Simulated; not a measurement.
# TiSb2: properties at the relaxed cell

One table from this session's results is given with a row withheld; the runs are named, their logs left out.

Computed with an electronic-structure code (DFT r2SCAN, scalar-relativistic, plane waves, PAW, unless a step's input says otherwise).

1 further run of the same task is left out (set aside as unsound or not needed). Runs told in other sessions of the task aren't counted.

**Starting point**

The structure is tetragonal, space group I4/mcm (No. 140). Conventional cell: a = 6.696 Å, b = 6.696 Å, c = 5.805 Å, α = 90.00°, β = 90.00°, γ = 90.00°. Around Ti (site symmetry 422) lie 2 Ti at 2.90 Å and 8 Sb at 2.93 Å. Around Sb (site symmetry m2m) lie 1 Sb at 2.87 Å and 4 Ti at 2.93 Å.

Coordinates:

```cif
data_structure
_symmetry_space_group_name_H-M 'I4/mcm'
_symmetry_Int_Tables_number 140
_cell_length_a 6.6958
_cell_length_b 6.6958
_cell_length_c 5.8046
_cell_angle_alpha 90.000
_cell_angle_beta 90.000
_cell_angle_gamma 90.000
_cell_volume 260.24
loop_
_atom_site_label
_atom_site_type_symbol
_atom_site_symmetry_multiplicity
_atom_site_Wyckoff_symbol
_atom_site_fract_x
_atom_site_fract_y
_atom_site_fract_z
_atom_site_occupancy
Ti1 Ti 4 a 0.00000 0.00000 0.25000 1
Sb1 Sb 8 h 0.15178 0.65178 0.00000 1
```

It is the result of an earlier relaxation at this level (volume 21.69 Å³/atom; gap on the mesh: none (metal)).

The first run:

input.yaml

```yaml
crystal:
  lattice:
    - [-3.3140604338, 3.3140604338, 2.8729696935]
    - [3.3140604338, -3.3140604338, 2.8729696935]
    - [3.3140604338, 3.3140604338, -2.8729696935]
  atoms:
    - { symbol: Ti, position: [0.25, 0.25, 0.0] }
    - { symbol: Ti, position: [0.75, 0.75, 0.0] }
    - { symbol: Sb, position: [0.6517837873, 0.1517837873, 0.8035675745] }
    - { symbol: Sb, position: [0.1517837873, 0.3482162127, 0.5] }
    - { symbol: Sb, position: [0.3482162127, 0.8482162127, 0.1964324255] }
    - { symbol: Sb, position: [0.8482162127, 0.6517837873, 0.5] }
basis:
  ecutwfc: 500
kpoints:
  mp_grid: { grid: [8, 8, 8] }
hamiltonian:
  xc: r2scan
scf:
  occupations: { method: gaussian, width: 0.1 }
output:
  forces: true
  stress: true
  eigenvalues: true
relax:
  adjacent_minimum: "off"
  f_tol: 0.01
  max_steps: 30
  cell: { stress_tol: 0.1, fix: [volume] }
```

Command:

```
dft run input.yaml --threads 1 --pin off --max-ram 2560MiB --backend cpu --events-out ev --progress --plain --runs-dir out
```

Steps of the session up to this table: The cell scaled to 0.97 of its volume; Point at V/V0 = 1.03; Point at V/V0 = 0.94; The cell scaled to 1.06 of its volume; Point at V/V0 = 0.91.

One table of the session follows, with a row left open; its other results are not shown here.

It belongs to the step «Equation of state». 

```
volume (Å³/atom)  energy above the lowest point (meV/atom)  pressure (GPa)
          19.735                                      60.5           10.84
          20.385                                         ?               ?
          21.036                                       6.0            3.04
          21.686                                       0.0           -0.01
          22.337                                       5.4           -2.58
          22.988                                      20.4           -4.76
```

Estimate the missing values for volume (Å³/atom) = 20.385.

Worked estimate for «energy above the lowest point (meV/atom)». A straight line through the neighbours (19.735, 60.5) and (21.036, 6.0) gives 60.5 + (6.0 − 60.5) × (20.385 − 19.735) / (21.036 − 19.735) = 33.3; a parabola fitted to 3 rows on both sides gives 26.2.

**Answer.** energy above the lowest point (meV/atom): 25.3; pressure (GPa): 6.62. In «energy above the lowest point (meV/atom)» the line misses by +8.0 and the parabola by +0.9.

Wall times with 6 atoms in the input, where recorded: r2SCAN cell relaxation, 1.7 min on one thread of Intel Xeon 6975P-C (Granite Rapids); r2SCAN fixed-volume relaxation (5 runs), 2.9 to 3.2 min each on one thread of Arm Neoverse V2. The times give a sense of scale, and aren't a controlled comparison. The hosts were shared with other jobs. The program was a development build.
